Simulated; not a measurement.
**Is this structure of CdPtF₆ stable?**

Atoms and cell were relaxed at zero pressure (4.3 % in volume from the start). The relaxed cell:

```
F Cd Pt
1.0
     5.32583    0.00000    0.00000
    -2.66291    4.61230    0.00000
    -2.66291    1.53743    4.89173
F Cd Pt
6 1 1
Direct
  0.22362 0.08200 0.76599
  0.91800 0.37562 0.76599
  0.62438 0.77638 0.76599
  0.77638 0.91800 0.23401
  0.08200 0.62438 0.23401
  0.37562 0.22362 0.23401
  0.50000 0.50000 0.50000
  0.00000 0.00000 0.00000
```

Space group R-3 (No. 148); conventional cell a = 5.326 Å, b = 5.326 Å, c = 14.675 Å, α = 90.00°, β = 90.00°, γ = 120.00°.

Method: PBE, PAW datasets, plane waves to 420 eV, 4×4×4 Γ-centred mesh, fermi-dirac occupations of width 0.100 eV. Spin: none; no U, no spin-orbit coupling.

Q: What is its formation energy?

A: -1.695 eV an atom at 0 K against the elements' lowest computed crystals and the free molecules of gases, with no empirical correction.

Q: Does it lie on the convex hull?

A: Among the phases that we computed and relaxed alike, the lowest mixture with other formulas is 38 % CdF₂ + 62 % PtF$_{4}$ (shares of atoms). The cell lies 100 meV an atom below it, so this formula doesn't split. No lower structure of the same formula is in the table beyond the error of 20 meV, so it is stable at this level.

The start was: a database entry at a slightly scaled volume.

Caveats: differences under 20 meV an atom lie within the error of meshes and cutoff; the k mesh is coarse if the cell is a metal; the relaxation keeps the start's symmetry, so a distorted cell may lie lower; no spin-orbit coupling, which can move compounds of heavy elements by tens of meV.

Run time: the run behind this (8 atoms in its input) took 62 s of wall time on 2 threads (processor not recorded). The command was `dft run input.yaml --threads 2 --pin off --max-ram 3584MiB --backend cpu --events-out ev --progress --plain --runs-dir out`. The program was a development build.
